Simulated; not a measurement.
# SnO (P4/nmm): further runs, part 2 of 2

## Step 3: Single point, BLYP, 16.70 Å³/atom (volume scaled by 0.94)

Contents of input.yaml:

```yaml
crystal:
  lattice:
    - [3.7358428604, 0.0, 0.0]
    - [0.0, 3.7358428604, 0.0]
    - [0.0, 0.0, 4.7871523832]
  atoms:
    - { symbol: Sn, position: [0.5, 0.0, 0.76462614] }
    - { symbol: Sn, position: [0.0, 0.5, 0.23537386] }
    - { symbol: O, position: [0.0, 0.0, 0.0] }
    - { symbol: O, position: [0.5, 0.5, 0.0] }
hamiltonian:
  xc: blyp
  pseudopotentials: { kind: paw }
kpoints:
  mp_grid: { grid: [7, 7, 6] }
scf:
  occupations: { method: fermi_dirac, width: 0.05 }
output:
  forces: true
  stress: true
  eigenvalues: true
  write_density: true
  write_potential: true
  elf: true
  volumetric_format: npy
```

Potentials or basis: built-in PAW.

Started as:

```
dft run input.yaml --threads 2 --pin off --max-ram 5120MiB --backend cpu --events-out ev --progress --plain --runs-dir out
```

Log:

```text
Warning: RAYON_NUM_THREADS=2 ignored (pool sized by the plan → 2); use --threads N
Engine: dft, x86_64-unknown-linux-gnu
Pseudopotentials: kind: paw
Pseudopotential: Sn, paw, valence charge 14, recommended cutoff 420 eV (normal), Sn.paw
Pseudopotential: O, paw, valence charge 6, recommended cutoff 420 eV (normal), O.paw
Functional definition: BLYP
  parameter beta = 0.0042
  parameter a = 0.04918
  parameter b = 0.132
  parameter c = 0.2533
  parameter d = 0.349
  exchange = b88_x(beta = beta)
  correlation = lyp_c(a = a, b = b, c = c, d = d)
Crystal: 4 atoms, lattice volume = 66.812 Å³
Basis set: ecut = 420 eV, 1295 PW (Γ), exchange–correlation on 50×50×64 points (8 copies of the dense FFT grid, shifted against one another)
Bands: 24, of which v1, the nominal top of the filled ones, is band 20 counted from 1 (19 counted from 0)
Symmetry: 16 space group operations
Space group: P4/nmm (ITA 129), of the structure as read, at distance tolerance 4.1e-5 Å
k-points: 40 of 294
Non-local potential: Sn, projectors of the file, l = 0: 2, l = 1: 2, l = 2: 2, l = 3: 2
Non-local potential: O, projectors of the file, l = 0: 2, l = 1: 2, l = 2: 1
PAW form: soft (Blöchl's): semilocal exchange-correlation on the pseudo side does not see the compensation charge
PAW frozen core: Sn, regenerated for the run's functional, and the local potential with it (the file was generated under x = pbe(κ = 0.804, μ = 0.2195149727645171), c = pbe(β = 0.06672455060314922))
PAW frozen core: O, regenerated for the run's functional, and the local potential with it (the file was generated under x = pbe(κ = 0.804, μ = 0.2195149727645171), c = pbe(β = 0.06672455060314922))
PAW one-centre angular grid: Sn, 590 points (default); XC on 64 Gauss nodes
PAW one-centre angular grid: O, 110 points (default); XC on 64 Gauss nodes
Initial density: superposition of atomic densities (neutral atoms: chi_scale 0, normalization atom), corrected by the library's trained network
Initial wavefunctions: pseudopotential atomic-orbital guess
Functional: x = b88, c = lyp
SCF iter   1: F=—  HF=-13219.719058 eV  |F-HF|=—  |Δ(HF+E_count)|=         —  Δρ=1.77e-2  dr2=1.75e-1  ethr=1.77e-3  ⟨swp⟩=6.0  Hψ=4343  notcnv=0
preconditioner: auto → Resta (q_TF=auto, 2.505 Å⁻¹)  ε∞=3.4  [insulator: Δε(μ)=0.478 eV  Ē_g=18.544 eV  σ=0.050 eV  W_gap=0.98  n_scr=18 (ndim 8)  ℏωp=28.7 eV  f_vac=0.014  D(μ)=0.01/eV (n_scr^D=0)  ε∞_Penn≈3.4]
SCF iter   2: F=—  HF=-13219.680260 eV  |F-HF|=—  |Δ(HF+E_count)|=   3.88e-2  Δρ=5.67e-3  dr2=1.55e-2  ethr=4.38e-4  ⟨swp⟩=2.1  Hψ=1807  notcnv=0
SCF iter   3: F=—  HF=-13219.677634 eV  |F-HF|=—  |Δ(HF+E_count)|=   2.63e-3  Δρ=2.02e-3  dr2=2.28e-3  ethr=3.89e-5  ⟨swp⟩=2.0  Hψ=1412  notcnv=0
SCF iter   4: F=—  HF=-13219.677869 eV  |F-HF|=—  |Δ(HF+E_count)|=   2.34e-4  Δρ=2.29e-4  dr2=3.93e-5  ethr=5.71e-6  ⟨swp⟩=2.1  Hψ=1248  notcnv=0
SCF iter   5: F=—  HF=-13219.677921 eV  |F-HF|=—  |Δ(HF+E_count)|=   5.26e-5  Δρ=6.21e-5  dr2=2.70e-6  ethr=9.82e-8  ⟨swp⟩=2.2  Hψ=1578  notcnv=0
SCF iter   6: F=-13219.677923 eV  HF=-13219.677923 eV  |F-HF|=1.42e-7  |Δ(HF+E_count)|=   1.97e-6  Δρ=1.24e-5  dr2=9.77e-8  ethr=2.50e-10  ⟨swp⟩=8.4  Hψ=7185  notcnv=0
SCF 1 converged in 6 iterations: F = -13219.677923 eV  dr2 = 9.77e-8
SCF converged after 6 iterations
Free energy (F): -13219.677923 eV
Harris-Foulkes:  -13219.677923 eV  (|F-HF|=1.42e-7)
Internal energy: -13219.677637 eV  (E = F + TS)
E sigma→0 (E₀):  -13219.677780 eV
Entropy (-TS):   -0.000287 eV (-0.072 meV/atom)
Fermi energy:    11.397857 eV
--- Per-component energies (eV) ---
  E_band       = -145.445436
  E_kinetic    = 732.354007
  E_local      = -2628.426414  (includes V_loc(G=0)·N_el)
  E_nonlocal   = 33.299025
  E_hartree    = 1436.595832
  E_xc         = -908.513402
  E_vxc        = -377.389886  (∫ρ·V_xc dr)
  E_paw        = -8633.005495  (= ΣΔE_a)
  E_vpaw       = -778.474485  (= ΣTr[D̂ρ^β])
  E_aug_tail   = 0.004989  (compensation charges beyond the density's cutoff)
  E_ewald      = -3251.739134
  E_core_change = -0.247045  (= ΣΔE_core)
  E_smearing   = -0.000287  (= −TS)
  E_closure    = -0.000000  (closes the sum)
  Σ components = -13219.677923   (vs F -13219.677923, Δ=0.00e0)
--- Forces (eV/Å), atoms counted from 1 ---
  atom   1  Sn     0.00000000     0.00000000    -1.49142424
  atom   2  Sn     0.00000000     0.00000000     1.49142424
  atom   3  O      0.00000000     0.00000000    -0.00000000
  atom   4  O      0.00000000     0.00000000    -0.00000000
  max |Σ_I F_I| component: 5.55e-17 eV/Å
--- Stress (GPa, compression-positive) ---
       16.966581       0.000000       0.000000
        0.000000      16.966581       0.000000
        0.000000       0.000000      13.410665
  P = ⅓ Tr σ = 15.7813 GPa (157.813 kbar)
--- Band table (eV; the first three rows and the last of 40) ---
  k-point 0: bands = ["-11.0985", "-10.5350", "-10.5321", "-10.5321", "-10.4729", "-10.4649", "-10.4219", "-10.4073", "-10.3779", "-10.3779", "-9.5774", "-6.5449", "3.1066", "4.3454", "4.4750", "4.4750", "7.3868", "7.6794", "7.6794", "11.2273", "13.5709", "15.5739", "16.0272", "16.0272"]
  k-point 1: bands = ["-11.0941", "-10.5396", "-10.5250", "-10.5250", "-10.4694", "-10.4629", "-10.4247", "-10.4108", "-10.3860", "-10.3860", "-9.5663", "-6.5450", "2.4775", "4.5032", "4.5032", "5.2712", "7.3723", "7.6755", "7.6755", "10.9557", "13.2191", "15.2498", "15.2498", "15.6897"]
  k-point 2: bands = ["-11.0852", "-10.5489", "-10.5076", "-10.5076", "-10.4609", "-10.4570", "-10.4319", "-10.4194", "-10.4053", "-10.4053", "-9.5440", "-6.5453", "1.8314", "4.5600", "4.5600", "6.7861", "7.3417", "7.6675", "7.6675", "9.9709", "12.9887", "14.4937", "14.4937", "15.3482"]
  k-point 39: bands = ["-11.0111", "-10.9947", "-10.4928", "-10.4860", "-10.4611", "-10.4591", "-10.4127", "-10.4108", "-10.3741", "-10.3732", "-7.6382", "-7.4858", "1.7668", "1.9273", "4.9390", "5.2598", "8.1211", "8.3421", "8.4694", "8.5437", "13.6507", "13.8431", "14.8544", "15.6289"]
```

rho_z.tsv:

```text
# z_ang	rho[e/angstrom^3]
# format = dft-planar-average/11
# lattice	3.735842860	0.000000000	0.000000000
# lattice	0.000000000	3.735842860	0.000000000
# lattice	0.000000000	0.000000000	4.787152383
# sites	4
# site	50	1.867921430	0.000000000	3.660381848
# site	50	0.000000000	1.867921430	1.126770535
# site	8	0.000000000	0.000000000	0.000000000
# site	8	1.867921430	1.867921430	0.000000000
0.000000	1.083403e0
0.149599	1.016864e0
0.299197	8.513369e-1
0.448796	6.838027e-1
0.598394	6.210563e-1
0.747993	6.915201e-1
[... 24 lines left out ...]
4.487955	8.513369e-1
4.637554	1.016864e0
```

v_z.tsv:

```text
# z_ang	v_es[eV]	v_tot[eV]
# format = dft-planar-average/11
# xc	blyp
# density_cutoff_ev	1680
# datasets	Sn=:simpson_from_first_knot:soft:shift=-284274	O=:simpson_from_first_knot:soft:shift=-70409
# lattice	3.735842860	0.000000000	0.000000000
# lattice	0.000000000	3.735842860	0.000000000
# lattice	0.000000000	0.000000000	4.787152383
# sites	4
# site	50	1.867921430	0.000000000	3.660381848
# site	50	0.000000000	1.867921430	1.126770535
# site	8	0.000000000	0.000000000	0.000000000
# site	8	1.867921430	1.867921430	0.000000000
0.000000	1.157404e0	-1.147309e1
0.149599	1.376292e0	-1.114637e1
0.299197	2.153079e0	-1.008232e1
0.448796	3.545877e0	-8.301048e0
0.598394	5.762575e0	-5.735703e0
0.747993	7.681806e0	-3.604486e0
[... 24 lines left out ...]
4.487955	2.153079e0	-1.008232e1
4.637554	1.376292e0	-1.114637e1
```

It took 7.8 s on 2 threads of AMD EPYC (Zen 3), shared host; peak memory 0.38 GiB.

What came out:

```
Free energy            : -13219.6779 eV
Pressure               : 15.8 GPa
Largest force          : 1.491 eV/Å
Band gap on the k mesh : 0.36 eV, indirect (least direct gap 2.26 eV)
```

Caveat: odd divisions of the mesh miss points on the zone boundary, where band edges often lie, so the gap on the mesh can be too wide; the pressure holds a Pulay correction of +0.6 GPa for the finite cutoff; spin-orbit coupling is left out, which moves the levels of the heavy elements; the PAW data sets come from PBE, with cores solved anew for the run's functional, which leaves a small shift of forces and pressure; forces of over 1 eV/Å show positions far from the minimum, so gaps and moduli don't describe the material at rest.

## Step 4: Single point, BLYP, 17.06 Å³/atom (volume scaled by 0.96)

input.yaml: that of step 3 with these lines changed.

```diff
@@ -2,5 +2,5 @@
   lattice:
-    - [3.7358428604, 0.0, 0.0]
-    - [0.0, 3.7358428604, 0.0]
-    - [0.0, 0.0, 4.7871523832]
+    - [3.7621524798, 0.0, 0.0]
+    - [0.0, 3.7621524798, 0.0]
+    - [0.0, 0.0, 4.8208658347]
   atoms:
```

Started as:

```
dft run input.yaml --threads 2 --pin off --max-ram 5120MiB --backend cpu --events-out ev --progress --plain --runs-dir out
```

Wall time 8 s (2 threads of AMD EPYC (Zen 3), shared host); peak memory 0.38 GiB.

Results (log left out):

| Item | Value |
| --- | --- |
| Free energy | -13219.8052 eV |
| Pressure | 13.0 GPa |
| Largest force | 1.151 eV/Å |
| Band gap on the k mesh | 0.44 eV, indirect (least direct gap 2.27 eV) |

Caveat: odd divisions of the mesh miss points on the zone boundary, where band edges often lie, so the gap on the mesh can be too wide; the pressure holds a Pulay correction of +0.6 GPa for the finite cutoff; spin-orbit coupling is left out, which moves the levels of the heavy elements; the PAW data sets come from PBE, with cores solved anew for the run's functional, which leaves a small shift of forces and pressure; forces of over 1 eV/Å show positions far from the minimum, so gaps and moduli don't describe the material at rest.

## Step 5: Single point, BLYP, 17.41 Å³/atom (volume scaled by 0.98)

input.yaml: that of step 4 with these lines changed.

```diff
@@ -2,5 +2,5 @@
   lattice:
-    - [3.7621524798, 0.0, 0.0]
-    - [0.0, 3.7621524798, 0.0]
-    - [0.0, 0.0, 4.8208658347]
+    - [3.7880991788, 0.0, 0.0]
+    - [0.0, 3.7880991788, 0.0]
+    - [0.0, 0.0, 4.8541142359]
   atoms:
@@ -21,5 +21 @@
   eigenvalues: true
-  write_density: true
-  write_potential: true
-  elf: true
-  volumetric_format: npy
```

Started as:

```
dft run input.yaml --threads 2 --pin off --max-ram 5120MiB --backend cpu --events-out ev --progress --plain --runs-dir out
```

Run time: 6.3 s. Hardware: 2 threads of AMD EPYC (Zen 3), shared host; peak memory 0.38 GiB.

Results (log left out):

```yaml
Free_energy: -13219.9086 eV
Pressure: 10.4 GPa
Largest_force: 0.835 eV/Å
Band_gap_on_the_k_mesh: 0.52 eV, indirect (least direct gap 2.27 eV)
```

Caveat: odd divisions of the mesh miss points on the zone boundary, where band edges often lie, so the gap on the mesh can be too wide; the pressure holds a Pulay correction of +0.6 GPa for the finite cutoff; spin-orbit coupling is left out, which moves the levels of the heavy elements; the PAW data sets come from PBE, with cores solved anew for the run's functional, which leaves a small shift of forces and pressure.

## Step 6: Single point, BLYP, 17.77 Å³/atom

input.yaml: that of step 5 with these lines changed.

```diff
@@ -2,5 +2,5 @@
   lattice:
-    - [3.7880991788, 0.0, 0.0]
-    - [0.0, 3.7880991788, 0.0]
-    - [0.0, 0.0, 4.8541142359]
+    - [3.81369522, 0.0, 0.0]
+    - [0.0, 3.81369522, 0.0]
+    - [0.0, 0.0, 4.8869133]
   atoms:
```

Potentials or basis: built-in PAW.

Started as:

```
dft run input.yaml --threads 2 --pin off --max-ram 5120MiB --backend cpu --events-out ev --progress --plain --runs-dir out
```

Run time: 6.7 s. Hardware: 2 threads of AMD EPYC (Zen 3), shared host; peak memory 0.38 GiB.

It converged, with:

```yaml
Free_energy: -13219.9907 eV
Pressure: 8.1 GPa
Largest_force: 0.541 eV/Å
Band_gap_on_the_k_mesh: 0.59 eV, indirect (least direct gap 2.24 eV)
```

Caveat: odd divisions of the mesh miss points on the zone boundary, where band edges often lie, so the gap on the mesh can be too wide; the pressure holds a Pulay correction of +0.6 GPa for the finite cutoff; spin-orbit coupling is left out, which moves the levels of the heavy elements; the PAW data sets come from PBE, with cores solved anew for the run's functional, which leaves a small shift of forces and pressure.

## Step 7: Single point, BLYP, 18.12 Å³/atom (volume scaled by 1.02)

input.yaml: that of step 6 with these lines changed.

```diff
@@ -2,5 +2,5 @@
   lattice:
-    - [3.81369522, 0.0, 0.0]
-    - [0.0, 3.81369522, 0.0]
-    - [0.0, 0.0, 4.8869133]
+    - [3.8389522158, 0.0, 0.0]
+    - [0.0, 3.8389522158, 0.0]
+    - [0.0, 0.0, 4.9192779074]
   atoms:
```

Started as:

```
dft run input.yaml --threads 2 --pin off --max-ram 5120MiB --backend cpu --events-out ev --progress --plain --runs-dir out
```

Run time: 5.8 s. Hardware: 2 threads of AMD EPYC (Zen 3), shared host; peak memory 0.38 GiB.

The run converged. Its results:

```yaml
Free_energy: -13220.0534 eV
Pressure: 6.0 GPa
Largest_force: 0.268 eV/Å
Band_gap_on_the_k_mesh: 0.65 eV, indirect (least direct gap 2.21 eV)
```

Caveat: odd divisions of the mesh miss points on the zone boundary, where band edges often lie, so the gap on the mesh can be too wide; the pressure holds a Pulay correction of +0.5 GPa for the finite cutoff; spin-orbit coupling is left out, which moves the levels of the heavy elements; the PAW data sets come from PBE, with cores solved anew for the run's functional, which leaves a small shift of forces and pressure.

## Step 8: Single point, BLYP, 18.48 Å³/atom (volume scaled by 1.04)

input.yaml: that of step 7 with these lines changed.

```diff
@@ -2,5 +2,5 @@
   lattice:
-    - [3.8389522158, 0.0, 0.0]
-    - [0.0, 3.8389522158, 0.0]
-    - [0.0, 0.0, 4.9192779074]
+    - [3.8638811754, 0.0, 0.0]
+    - [0.0, 3.8638811754, 0.0]
+    - [0.0, 0.0, 4.9512221655]
   atoms:
@@ -21 +21,5 @@
   eigenvalues: true
+  write_density: true
+  write_potential: true
+  elf: true
+  volumetric_format: npy
```

Started as:

```
dft run input.yaml --threads 2 --pin off --max-ram 5120MiB --backend cpu --events-out ev --progress --plain --runs-dir out
```

It took 8.5 s on 2 threads of AMD EPYC (Zen 3), shared host; peak memory 0.39 GiB.

Results (log left out):

```yaml
Free_energy: -13220.0984 eV
Pressure: 4.2 GPa
Largest_force: 0.014 eV/Å
Band_gap_on_the_k_mesh: 0.72 eV, indirect (least direct gap 2.18 eV)
```

Caveat: odd divisions of the mesh miss points on the zone boundary, where band edges often lie, so the gap on the mesh can be too wide; the pressure holds a Pulay correction of +0.5 GPa for the finite cutoff; spin-orbit coupling is left out, which moves the levels of the heavy elements; the PAW data sets come from PBE, with cores solved anew for the run's functional, which leaves a small shift of forces and pressure.

## Step 9: Single point, BLYP, 18.84 Å³/atom (volume scaled by 1.06)

input.yaml: that of step 8 with these lines changed.

```diff
@@ -2,5 +2,5 @@
   lattice:
-    - [3.8638811754, 0.0, 0.0]
-    - [0.0, 3.8638811754, 0.0]
-    - [0.0, 0.0, 4.9512221655]
+    - [3.8884925471, 0.0, 0.0]
+    - [0.0, 3.8884925471, 0.0]
+    - [0.0, 0.0, 4.9827594627]
   atoms:
@@ -21,5 +21 @@
   eigenvalues: true
-  write_density: true
-  write_potential: true
-  elf: true
-  volumetric_format: npy
```

Potentials or basis: built-in PAW.

Started as:

```
dft run input.yaml --threads 2 --pin off --max-ram 5120MiB --backend cpu --events-out ev --progress --plain --runs-dir out
```

Wall time 7.1 s (2 threads of AMD EPYC (Zen 3), shared host); peak memory 0.38 GiB.

Results (log left out):

```
Free energy            : -13220.1278 eV
Pressure               : 2.5 GPa
Largest force          : 0.223 eV/Å
Band gap on the k mesh : 0.77 eV, indirect (least direct gap 2.16 eV)
```

Caveat: odd divisions of the mesh miss points on the zone boundary, where band edges often lie, so the gap on the mesh can be too wide; the pressure holds a Pulay correction of +0.5 GPa for the finite cutoff; spin-orbit coupling is left out, which moves the levels of the heavy elements; the PAW data sets come from PBE, with cores solved anew for the run's functional, which leaves a small shift of forces and pressure.

## Step 10: Equation of state, BLYP

Potentials or basis: built-in PAW.

No new run: the results of the series are fitted here.

What came out:

```
Equilibrium volume                        : 19.42 Å³/atom (rough: see the caveat)
Bulk modulus at fixed shape and positions : 75 GPa (rough)
```

Energy against volume, from the lowest point:
```csv
volume (Å³/atom),energy (meV/atom)
16.703,112.46
17.058,80.64
17.414,54.78
17.769,34.26
18.125,18.58
18.480,7.34
18.835,0.00
```

Caveat: the potentials were made for another functional, which shifts forces and pressure; the minimum lies near or beyond the end of the volumes run; the cell was scaled at fixed shape and fractional positions, which overstates the stiffness of a crystal with free parameters, most of all of layers and chains.
